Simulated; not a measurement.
# Te2Pd (Merenskyite): from the listed structure to its properties

Aim: for Te2Pd (Merenskyite), find the equilibrium cell.

The COD entry's cell or inner coordinates are ideal or old and differ from later refinements, so a difference from it is no clean test against experiment.

Computed with an electronic-structure code (DFT PBEsol, scalar-relativistic, plane waves, PAW, unless a step's input says otherwise).

**Experimental background.**

“Electronic transport properties of intermediately coupled superconductors: PdTe2 and Cu0.04PdTe2”, 2017, arxiv:1704.07194 reports, for a powder of Te2Pd at 300 K: lattice constant a 4.0368 Å; lattice constant c 5.1319 Å.

How close the calculation comes is told below.

**1. The starting structure**

Symmetry: P-3m1, No. 164, trigonal system. Conventional cell: a = 4.037 Å, b = 4.037 Å, c = 5.126 Å, α = 90.00°, β = 90.00°, γ = 120.00°. Around Te (site symmetry 3m) lie 3 Pd at 2.66 Å. Pd (site symmetry -3m) has 6 Te at 2.66 Å as nearest neighbours.

Structure file:

```cif
data_structure
_symmetry_space_group_name_H-M 'P 1'
_symmetry_Int_Tables_number 1
_cell_length_a 4.0365
_cell_length_b 4.0365
_cell_length_c 5.1262
_cell_angle_alpha 90.000
_cell_angle_beta 90.000
_cell_angle_gamma 120.000
_cell_volume 72.33
loop_
_atom_site_label
_atom_site_type_symbol
_atom_site_fract_x
_atom_site_fract_y
_atom_site_fract_z
_atom_site_occupancy
Te1 Te 0.33333 0.66667 0.25000 1
Te2 Te 0.66667 0.33333 0.75000 1
Pd1 Pd 0.00000 0.00000 0.00000 1
```

Source of the structure: the Crystallography Open Database.

**2. Quick check of gap, pressure and forces**

File input.yaml:

```yaml
crystal:
  lattice:
    - [4.0365, 0.0, 0.0]
    - [-2.01825, 3.4957115424, 0.0]
    - [0.0, 0.0, 5.1262]
  atoms:
    - { symbol: Te, position: [0.3333333333, 0.6666666667, 0.25] }
    - { symbol: Te, position: [0.6666666667, 0.3333333333, 0.75] }
    - { symbol: Pd, position: [0.0, 0.0, 0.0] }
basis:
  ecutwfc: 420
kpoints:
  mp_grid: { grid: [6, 6, 4] }
hamiltonian:
  xc: pbesol
scf:
  occupations: { method: gaussian, width: 0.1 }
output:
  forces: true
  stress: true
  eigenvalues: true
```

On the command line:

```bash
$ dft run input.yaml --threads 2 --pin off --max-ram 5120MiB --backend cpu --events-out ev --progress --plain --runs-dir out
```

The program printed, cut to the lines that bear on the results:

```text
[...]
SCF converged after 7 iterations
Free energy (F): -20710.717704 eV
[...]
E sigma→0 (E₀):  -20710.712799 eV
Entropy (-TS):   -0.009810 eV (-3.270 meV/atom)
Fermi energy:    13.076799 eV
[...]
--- Forces (eV/Å), atoms counted from 1 ---
  atom   1  Te     0.00000000     0.00000000     0.72582431
  atom   2  Te    -0.00000000     0.00000000    -0.72582431
  atom   3  Pd     0.00000000     0.00000000     0.00000000
[...]
--- Stress (GPa, compression-positive) ---
        2.533986      -0.000000      -0.000000
        0.000000       2.533986       0.000000
       -0.000000       0.000000       1.994017
  P = ⅓ Tr σ = 2.3540 GPa (23.540 kbar)
--- Band table (eV; the first three rows and the last of 24) ---
[...]
```

Wall time 1.4 s (2 threads of Arm Neoverse V2, shared host); peak memory 0.36 GiB.

The probe gives pressure 2.4 GPa, largest force 0.73 eV/Å, gap on this mesh none (metal). With stress or forces this large, a rough relaxation on a coarse mesh goes ahead of the careful one.

**3. Coarse relaxation**

input.yaml: that of step 2 with these lines changed.

```diff
@@ -21 +21,6 @@
   eigenvalues: true
+relax:
+  adjacent_minimum: "off"
+  f_tol: 0.05
+  max_steps: 80
+  cell: { stress_tol: 0.5 }
```

On the command line:

```bash
$ dft run input.yaml --threads 2 --pin off --max-ram 5120MiB --backend cpu --events-out ev --progress --plain --runs-dir out
```

The program printed:

```text
Warning: RAYON_NUM_THREADS=2 ignored (pool sized by the plan → 2); use --threads N
Engine: dft, aarch64-unknown-linux-gnu
Pseudopotentials: kind: paw
Pseudopotential: Te, paw, valence charge 16, recommended cutoff 420 eV (normal), Te.paw
Pseudopotential: Pd, paw, valence charge 18, recommended cutoff 420 eV (normal), Pd.paw
Functional definition: PBEsol
  exchange = pbesol_x
  correlation = pbesol_c
Crystal: 3 atoms, lattice volume = 72.333 Å³
Basis set: ecut = 420 eV, 1409 PW (Γ), exchange–correlation on 54×54×72 points (8 copies of the dense FFT grid, shifted against one another)
Bands: 30, of which v1, the nominal top of the filled ones, is band 25 counted from 1 (24 counted from 0)
Symmetry: 12 space group operations
Space group: P-3m1 (ITA 164), of the structure as read, at distance tolerance 4.2e-5 Å
k-points: 24 of 144
Non-local potential: Te, projectors of the file, l = 0: 2, l = 1: 2, l = 2: 2, l = 3: 2
Non-local potential: Pd, projectors of the file, l = 0: 2, l = 1: 2, l = 2: 2, l = 3: 1
PAW form: soft (Blöchl's): semilocal exchange-correlation on the pseudo side does not see the compensation charge
PAW frozen core: Te, regenerated for the run's functional, and the local potential with it (the file was generated under x = pbe(κ = 0.804, μ = 0.2195149727645171), c = pbe(β = 0.06672455060314922))
PAW frozen core: Pd, regenerated for the run's functional, and the local potential with it (the file was generated under x = pbe(κ = 0.804, μ = 0.2195149727645171), c = pbe(β = 0.06672455060314922))
PAW one-centre angular grid: Te, 590 points (default); XC on 64 Gauss nodes
PAW one-centre angular grid: Pd, 590 points (default); XC on 64 Gauss nodes
Initial density: superposition of atomic densities (neutral atoms: chi_scale 0, normalization atom), corrected by the library's trained network
Initial wavefunctions: pseudopotential atomic-orbital guess
Functional: x = pbesol(κ = 0.804, μ = 0.12345679012345678), c = pbesol(β = 0.046)
SCF iter   1: F=—  HF=-20710.725304 eV  |F-HF|=—  |Δ(HF+E_count)|=         —  Δρ=7.24e-3  dr2=4.78e-2  ethr=1.77e-3  ⟨swp⟩=6.3  Hψ=3114  notcnv=0
preconditioner: auto → LDOS  [metal: Δε(μ)=0.092 eV  Ē_g=8.957 eV  σ=0.100 eV  W_gap=0.48  n_scr=22 (ndim 8)  ℏωp=20.5 eV  f_vac=0.014  D(μ)=1.97/eV (n_scr^D=20)  β→1.0]
SCF iter   2: F=—  HF=-20710.720182 eV  |F-HF|=—  |Δ(HF+E_count)|=   5.12e-3  Δρ=3.29e-3  dr2=6.19e-3  ethr=9.56e-5  ⟨swp⟩=2.0  Hψ=1555  notcnv=0  defer=8
SCF iter   3: F=—  HF=-20710.717906 eV  |F-HF|=—  |Δ(HF+E_count)|=   2.28e-3  Δρ=1.17e-3  dr2=1.03e-3  ethr=1.24e-5  ⟨swp⟩=2.0  Hψ=1306  notcnv=0  defer=8
SCF iter   4: F=—  HF=-20710.717729 eV  |F-HF|=—  |Δ(HF+E_count)|=   1.77e-4  Δρ=3.25e-4  dr2=1.15e-4  ethr=2.06e-6  ⟨swp⟩=2.0  Hψ=1201  notcnv=0  defer=8
SCF iter   5: F=—  HF=-20710.717706 eV  |F-HF|=—  |Δ(HF+E_count)|=   2.26e-5  Δρ=6.04e-5  dr2=2.50e-6  ethr=2.30e-7  ⟨swp⟩=2.1  Hψ=1185  notcnv=0  defer=8
SCF iter   6: F=—  HF=-20710.717704 eV  |F-HF|=—  |Δ(HF+E_count)|=   1.84e-6  Δρ=1.24e-5  dr2=9.13e-8  ethr=2.00e-10  ⟨swp⟩=7.2  Hψ=3697  notcnv=0
SCF iter   7: F=-20710.717704 eV  HF=-20710.717704 eV  |F-HF|=2.60e-9  |Δ(HF+E_count)|=   2.16e-8  Δρ=2.99e-6  dr2=6.81e-9  ethr=1.83e-10  ⟨swp⟩=2.8  Hψ=2689  notcnv=0
SCF 1 converged in 7 iterations: F = -20710.717704 eV  dr2 = 6.81e-9
relax step   1: F+E_penalty+E_count = -20710.71770420 eV  Δ(F+E_penalty+E_count) = +0.000e0 eV  max|allowed force component| = 7.258e-1 eV/Å  Δτ_max = 0.0000 Å  P = +2.354 GPa  Ω = 72.333 Å³  (7 SCF iters, dr2 threshold 1.00e-7 eV, accepted)
Crystal: 3 atoms, lattice volume = 71.508 Å³
Basis set: ecut = 420 eV, 1397 PW (Γ), exchange–correlation on 54×54×72 points (8 copies of the dense FFT grid, shifted against one another)
Initial density: handed on by an earlier stage of this run
Initial wavefunctions: those handed on with the density
iter 1 solved again at ethr=1.40e-4 eV; its pass at ethr=3.10e-3 eV (dr2=7.02e-2 eV) is discarded
SCF iter   1: F=—  HF=-20710.691743 eV  |F-HF|=—  |Δ(HF+E_count)|=         —  Δρ=1.07e-2  dr2=7.21e-2  ethr=1.40e-4  ⟨swp⟩=1.0  Hψ=3776  notcnv=0
preconditioner: auto → Kerker (q_TF=auto, 2.570 Å⁻¹)  [metal: Δε(μ)=0.053 eV  Ē_g=8.750 eV  σ=0.100 eV  W_gap=0.28  n_scr=22 (ndim 8)  ℏωp=20.6 eV  f_vac=0.002  D(μ)=1.99/eV (n_scr^D=20)]
SCF iter   2: F=—  HF=-20710.684017 eV  |F-HF|=—  |Δ(HF+E_count)|=   7.73e-3  Δρ=5.00e-3  dr2=1.39e-2  ethr=1.40e-4  ⟨swp⟩=1.0  Hψ=720  notcnv=0
SCF iter   3: F=—  HF=-20710.683191 eV  |F-HF|=—  |Δ(HF+E_count)|=   8.26e-4  Δρ=1.12e-3  dr2=8.02e-4  ethr=2.79e-5  ⟨swp⟩=2.0  Hψ=764  notcnv=0
SCF iter   4: F=—  HF=-20710.683200 eV  |F-HF|=—  |Δ(HF+E_count)|=   9.16e-6  Δρ=2.24e-4  dr2=6.37e-5  ethr=1.60e-6  ⟨swp⟩=2.0  Hψ=935  notcnv=0
SCF iter   5: F=—  HF=-20710.683210 eV  |F-HF|=—  |Δ(HF+E_count)|=   9.47e-6  Δρ=7.27e-5  dr2=6.61e-6  ethr=1.27e-7  ⟨swp⟩=2.4  Hψ=924  notcnv=0
SCF iter   6: F=—  HF=-20710.683210 eV  |F-HF|=—  |Δ(HF+E_count)|=   5.30e-7  Δρ=2.11e-5  dr2=5.15e-7  ethr=1.32e-8  ⟨swp⟩=2.1  Hψ=935  notcnv=0
SCF iter   7: F=-20710.683210 eV  HF=-20710.683210 eV  |F-HF|=4.37e-8  |Δ(HF+E_count)|=   4.16e-8  Δρ=6.52e-6  dr2=6.39e-8  ethr=6.00e-10  ⟨swp⟩=6.3  Hψ=2911  notcnv=0
SCF 2 converged in 7 iterations: F = -20710.683210 eV  dr2 = 6.39e-8
relax step   2: F+E_penalty+E_count = -20710.68321016 eV  Δ(F+E_penalty+E_count) = +3.449e-2 eV  max|allowed force component| = 7.361e-1 eV/Å  Δτ_max = 0.1948 Å  P = -2.112 GPa  Ω = 71.508 Å³  energy of the carried Pulay correction = +2.015e-4 eV  (7 SCF iters, dr2 threshold 3.00e-7 eV, rejected (line search))
Crystal: 3 atoms, lattice volume = 72.021 Å³
iter 1 solved again at ethr=4.59e-5 eV; its pass at ethr=3.10e-3 eV (dr2=2.30e-2 eV) is discarded
SCF iter   1: F=—  HF=-20710.769661 eV  |F-HF|=—  |Δ(HF+E_count)|=         —  Δρ=6.29e-3  dr2=2.55e-2  ethr=4.59e-5  ⟨swp⟩=1.3  Hψ=3388  notcnv=0
preconditioner: auto → Kerker (q_TF=auto, 2.567 Å⁻¹)  [metal: Δε(μ)=0.033 eV  Ē_g=8.828 eV  σ=0.100 eV  W_gap=0.18  n_scr=22 (ndim 8)  ℏωp=20.5 eV  f_vac=0.007  D(μ)=1.86/eV (n_scr^D=8)]
SCF iter   2: F=—  HF=-20710.766503 eV  |F-HF|=—  |Δ(HF+E_count)|=   3.16e-3  Δρ=2.83e-3  dr2=4.76e-3  ethr=4.59e-5  ⟨swp⟩=1.2  Hψ=727  notcnv=0
SCF iter   3: F=—  HF=-20710.766056 eV  |F-HF|=—  |Δ(HF+E_count)|=   4.46e-4  Δρ=6.22e-4  dr2=2.17e-4  ethr=9.52e-6  ⟨swp⟩=2.0  Hψ=808  notcnv=0
SCF iter   4: F=—  HF=-20710.766060 eV  |F-HF|=—  |Δ(HF+E_count)|=   4.12e-6  Δρ=1.02e-4  dr2=1.10e-5  ethr=4.34e-7  ⟨swp⟩=2.0  Hψ=953  notcnv=0
SCF iter   5: F=—  HF=-20710.766075 eV  |F-HF|=—  |Δ(HF+E_count)|=   1.45e-5  Δρ=3.04e-5  dr2=1.13e-6  ethr=2.20e-8  ⟨swp⟩=2.5  Hψ=1090  notcnv=0
SCF iter   6: F=—  HF=-20710.766072 eV  |F-HF|=—  |Δ(HF+E_count)|=   2.86e-6  Δρ=9.81e-6  dr2=1.35e-7  ethr=2.27e-9  ⟨swp⟩=2.2  Hψ=1161  notcnv=0
SCF iter   7: F=—  HF=-20710.766072 eV  |F-HF|=—  |Δ(HF+E_count)|=   2.07e-9  Δρ=3.69e-6  dr2=2.17e-8  ethr=2.69e-10  ⟨swp⟩=2.0  Hψ=1188  notcnv=0
SCF iter   8: F=-20710.766072 eV  HF=-20710.766072 eV  |F-HF|=5.86e-10  |Δ(HF+E_count)|=   3.06e-9  Δρ=1.06e-6  dr2=1.68e-9  ethr=6.00e-12  ⟨swp⟩=3.1  Hψ=2892  notcnv=0
SCF 3 converged in 8 iterations: F = -20710.766072 eV  dr2 = 1.68e-9
relax step   3: F+E_penalty+E_count = -20710.76607200 eV  Δ(F+E_penalty+E_count) = -4.837e-2 eV  max|allowed force component| = 1.519e-1 eV/Å  Δτ_max = 0.0958 Å  P = -0.591 GPa  Ω = 72.021 Å³  energy of the carried Pulay correction = +7.601e-5 eV  (8 SCF iters, accepted)
Crystal: 3 atoms, lattice volume = 71.856 Å³
iter 1 solved again at ethr=1.58e-6 eV; its pass at ethr=3.10e-3 eV (dr2=7.91e-4 eV) is discarded
SCF iter   1: F=—  HF=-20710.769527 eV  |F-HF|=—  |Δ(HF+E_count)|=         —  Δρ=1.05e-3  dr2=9.12e-4  ethr=1.58e-6  ⟨swp⟩=2.4  Hψ=3562  notcnv=0
preconditioner: auto → Kerker (q_TF=auto, 2.568 Å⁻¹)  [metal: Δε(μ)=0.061 eV  Ē_g=8.875 eV  σ=0.100 eV  W_gap=0.33  n_scr=22 (ndim 8)  ℏωp=20.5 eV  f_vac=0.006  D(μ)=1.59/eV (n_scr^D=8)]
SCF iter   2: F=—  HF=-20710.769426 eV  |F-HF|=—  |Δ(HF+E_count)|=   1.01e-4  Δρ=4.85e-4  dr2=1.96e-4  ethr=1.58e-6  ⟨swp⟩=1.2  Hψ=728  notcnv=0
SCF iter   3: F=—  HF=-20710.769411 eV  |F-HF|=—  |Δ(HF+E_count)|=   1.51e-5  Δρ=1.17e-4  dr2=1.68e-5  ethr=3.92e-7  ⟨swp⟩=1.6  Hψ=738  notcnv=0
SCF iter   4: F=—  HF=-20710.769408 eV  |F-HF|=—  |Δ(HF+E_count)|=   2.32e-6  Δρ=3.28e-5  dr2=1.48e-6  ethr=3.35e-8  ⟨swp⟩=2.0  Hψ=920  notcnv=0
iter 5 did not close the SCF: its close was put off for the readings that it lacked (scf_convergence_deferred on its scf_iter line)
SCF iter   5: F=-20710.769408 eV  HF=-20710.769408 eV  |F-HF|=8.22e-8  |Δ(HF+E_count)|=   1.89e-7  Δρ=1.20e-5  dr2=1.87e-7  ethr=2.95e-9  ⟨swp⟩=2.0  Hψ=933  notcnv=0
SCF iter   6: F=-20710.769408 eV  HF=-20710.769408 eV  |F-HF|=3.62e-9  |Δ(HF+E_count)|=   1.27e-8  Δρ=3.08e-6  dr2=9.43e-9  ethr=3.74e-10  ⟨swp⟩=4.0  Hψ=3064  notcnv=0
SCF 4 converged in 6 iterations: F = -20710.769408 eV  dr2 = 9.43e-9
relax step   4: F+E_penalty+E_count = -20710.76940807 eV  Δ(F+E_penalty+E_count) = -3.336e-3 eV  max|allowed force component| = 3.437e-2 eV/Å  Δτ_max = 0.0142 Å  P = -0.023 GPa  Ω = 71.856 Å³  energy of the carried Pulay correction = +1.162e-4 eV  (6 SCF iters, dr2 threshold 3.00e-7 eV, accepted)
Initial wavefunctions: pseudopotential atomic-orbital guess (no wavefunctions were taken with the density)
iter 1 solved again at ethr=3.80e-8 eV; its pass at ethr=3.10e-3 eV (dr2=1.90e-5 eV) is discarded
SCF iter   1: F=—  HF=-20710.769283 eV  |F-HF|=—  |Δ(HF+E_count)|=         —  Δρ=1.16e-5  dr2=2.42e-8  ethr=3.80e-8  ⟨swp⟩=4.2  Hψ=5222  notcnv=0
preconditioner: auto → Kerker (q_TF=auto, 2.568 Å⁻¹)  [metal: Δε(μ)=0.063 eV  Ē_g=8.879 eV  σ=0.100 eV  W_gap=0.34  n_scr=22 (ndim 8)  ℏωp=20.5 eV  f_vac=0.006  D(μ)=1.58/eV (n_scr^D=8)]
SCF iter   2: F=—  HF=-20710.769295 eV  |F-HF|=—  |Δ(HF+E_count)|=   1.15e-5  Δρ=5.86e-6  dr2=8.37e-9  ethr=4.84e-11  ⟨swp⟩=2.1  Hψ=1321  notcnv=0
iter 3 did not close the SCF: its close was put off for the readings that it lacked (scf_convergence_deferred on its scf_iter line)
SCF iter   3: F=-20710.769295 eV  HF=-20710.769295 eV  |F-HF|=4.29e-10  |Δ(HF+E_count)|=   3.31e-9  Δρ=1.46e-6  dr2=2.01e-9  ethr=1.67e-11  ⟨swp⟩=2.2  Hψ=1296  notcnv=0
iter 4 did not close the SCF: its close was put off for the readings that it lacked (scf_convergence_deferred on its scf_iter line)
SCF iter   4: F=-20710.769295 eV  HF=-20710.769295 eV  |F-HF|=6.55e-11  |Δ(HF+E_count)|=  6.18e-11  Δρ=4.57e-7  dr2=3.08e-10  ethr=4.02e-12  ⟨swp⟩=2.0  Hψ=900  notcnv=0
iter 5 did not close the SCF: its close was put off for the readings that it lacked (scf_convergence_deferred on its scf_iter line)
SCF iter   5: F=-20710.769295 eV  HF=-20710.769295 eV  |F-HF|=3.64e-12  |Δ(HF+E_count)|=  7.28e-12  Δρ=1.53e-7  dr2=2.85e-11  ethr=1.00e-12  ⟨swp⟩=1.7  Hψ=779  notcnv=0
SCF iter   6: F=-20710.769295 eV  HF=-20710.769295 eV  |F-HF|=7.28e-12  |Δ(HF+E_count)|=    0.00e0  Δρ=4.91e-8  dr2=2.44e-12  ethr=1.00e-12  ⟨swp⟩=2.5  Hψ=1942  notcnv=0
SCF 5 converged in 6 iterations: F = -20710.769295 eV  dr2 = 2.44e-12
relax step   5: F+E_penalty+E_count = -20710.76929495 eV  Δ(F+E_penalty+E_count) = +1.131e-4 eV  max|allowed force component| = 3.439e-2 eV/Å  Δτ_max = 0.0000 Å  P = -0.023 GPa  Ω = 71.856 Å³  stress off target by 8.19e-2 GPa  SCF on the basis re-selected at this cell (its energy is not comparable with the rows above)  (6 SCF iters)
basis re-selected at this cell: Δ(F+E_penalty+E_count) = +1.131e-4 eV, ΔP = +0.001 GPa vs the last step (what re-selecting the basis moved, of the pressure what is left beyond the Pulay correction that the steps carried, after the strain that the cell walked since its last selection, with what the two solves' SCF thresholds leave and, on support functions, any second-order correction that the steps lacked; it is no measure of the basis error at this ecutwfc). This SCF's stress stands 8.19e-2 GPa from its target on what of the cell is left free (relax.cell.stress_tol is 5.00e-1 GPa) and its largest allowed force component is 3.44e-2 eV/Å (relax.f_tol is 5.00e-2 eV/Å): within both
SCF converged after 6 iterations
Free energy (F): -20710.769295 eV
Harris-Foulkes:  -20710.769295 eV  (|F-HF|=7.28e-12)
Internal energy: -20710.761380 eV  (E = F + TS)
E sigma→0 (E₀):  -20710.765337 eV
Entropy (-TS):   -0.007915 eV (-2.638 meV/atom)
Fermi energy:    13.080513 eV
--- Per-component energies (eV) ---
  E_band       = -677.261889
  E_kinetic    = 877.191277
  E_local      = -4678.743929  (includes V_loc(G=0)·N_el)
  E_nonlocal   = -396.987607
  E_hartree    = 2516.657617
  E_xc         = -415.897137
  E_vxc        = -421.503596  (∫ρ·V_xc dr)
  E_paw        = -12854.544196  (= ΣΔE_a)
  E_vpaw       = -1090.533055  (= ΣTr[D̂ρ^β])
  E_aug_tail   = -0.000181  (compensation charges beyond the density's cutoff)
  E_ewald      = -5759.489377
  E_core_change = 1.052154  (= ΣΔE_core)
  E_smearing   = -0.007915  (= −TS)
  E_closure    = 0.000000  (closes the sum)
  Σ components = -20710.769295   (vs F -20710.769295, Δ=0.00e0)
--- Forces (eV/Å), atoms counted from 1 ---
  atom   1  Te     0.00000000    -0.00000000    -0.03438778
  atom   2  Te    -0.00000000     0.00000000     0.03438778
  atom   3  Pd    -0.00000000     0.00000000     0.00000000
  max |Σ_I F_I| component: 5.78e-19 eV/Å
--- Stress (GPa, compression-positive) ---
        0.006847       0.000000       0.000000
        0.000000       0.006847       0.000000
        0.000000      -0.000000      -0.081860
  P = ⅓ Tr σ = -0.0227 GPa (-0.227 kbar)
--- Band table (eV; the first three rows and the last of 24) ---
  k-point 0: bands = ["-72.0415", "-37.8238", "-37.8238", "-37.7491", "-24.2345", "-24.2345", "-24.2293", "-24.2220", "-24.2055", "-24.2055", "-24.1930", "-24.1930", "-24.1921", "-24.1921", "-0.6049", "2.8576", "6.8503", "7.9393", "7.9393", "9.6218", "9.6218", "10.6883", "12.9605", "12.9605", "13.6717", "13.6717", "14.9663", "15.9759", "18.1838", "19.4518"]
  k-point 1: bands = ["-72.0415", "-37.8238", "-37.8238", "-37.7491", "-24.2316", "-24.2316", "-24.2290", "-24.2223", "-24.2106", "-24.2106", "-24.1927", "-24.1927", "-24.1902", "-24.1902", "-0.2864", "1.9651", "7.9373", "7.9974", "7.9974", "9.6035", "9.6035", "10.7725", "12.4027", "12.4027", "13.6750", "14.4017", "14.4017", "16.5407", "18.9347", "18.9709"]
  k-point 2: bands = ["-72.0415", "-37.8239", "-37.8239", "-37.7492", "-24.2285", "-24.2271", "-24.2271", "-24.2226", "-24.2167", "-24.2167", "-24.1928", "-24.1928", "-24.1886", "-24.1886", "0.5946", "0.6698", "8.0583", "8.0583", "9.0673", "9.5890", "9.5890", "11.1104", "12.0687", "12.0687", "12.1677", "14.9774", "14.9774", "17.6734", "18.4962", "18.4962"]
  k-point 23: bands = ["-72.0414", "-37.8258", "-37.8258", "-37.7489", "-24.2301", "-24.2301", "-24.2272", "-24.2140", "-24.2134", "-24.2134", "-24.1916", "-24.1914", "-24.1914", "-24.1897", "1.6716", "1.6716", "7.3204", "7.3204", "8.4980", "9.0359", "9.3740", "9.3740", "9.8442", "10.4424", "10.4424", "15.6403", "15.6403", "20.2586", "20.2884", "20.2884"]
--- Relaxed structure (4 steps of the walk, 3 accepted, 1 SCFs on fresh bases) ---
  F+E_penalty+E_count = -20710.76929495 eV   max|allowed force component| = 3.439e-2 eV/Å   (the final SCF, on the basis selected at the relaxed cell)
  cell:  # Å, volume = 71.8560 Å³
    - [4.038672406834936, -1.865807116635736e-33, -2.128137790669154e-18]
    - [-2.019336203417468, 3.4975929018822955, 1.0640688953345717e-18]
    - [-2.702653274492901e-18, -7.266477068387556e-33, 5.086926121917129]
  atoms:
    - { symbol: Te, position: [0.3333333333333333, 0.6666666666666666, 0.2659233651079378] }
    - { symbol: Te, position: [0.6666666666666665, 0.3333333333333333, 0.7340766348920623] }
    - { symbol: Pd, position: [-2.6729668089700563e-35, -8.261720037443604e-35, -1.9176192300733307e-18] }
```

Wall time 6.6 s (2 threads of Arm Neoverse V2, shared host); peak memory 0.38 GiB.

Relaxation path:

| step | E - E(step 1) (eV/cell) | largest force component (eV/Å) | pressure (GPa) | volume (Å³) |
| --- | --- | --- | --- | --- |
| 1 | 0.0000 | 0.7258 | 2.35 | 72.33 |
| 2 | 0.0345 | 0.7361 | -2.11 | 71.51 |
| 3 | -0.0484 | 0.1519 | -0.59 | 72.02 |
| 4 | -0.0517 | 0.0344 | -0.02 | 71.86 |
| 5 | -0.0516 | 0.0344 | -0.02 | 71.86 |

Step 1 is the start. Step 5 repeats the geometry before it on a plane-wave basis chosen anew for that cell, so its energy need not be comparable with the rows above. Step 2 was tried and not accepted.

|  | before | after | change |
| --- | --- | --- | --- |
| a (Å) | 4.037 | 4.039 | +0.1 % |
| b (Å) | 4.037 | 4.039 | +0.1 % |
| c (Å) | 5.126 | 5.087 | -0.8 % |
| volume (Å³/atom) | 24.11 | 23.95 | -0.7 % |
| shortest distance (Å) | 2.660 | 2.696 | +1.4 % |
| space group (0.01 Å) | P-3m1 | P-3m1 | same |

Forces and stress were held to the start's 12 operations: a distortion of lower symmetry was not tested.

[end of part 1 of 2]
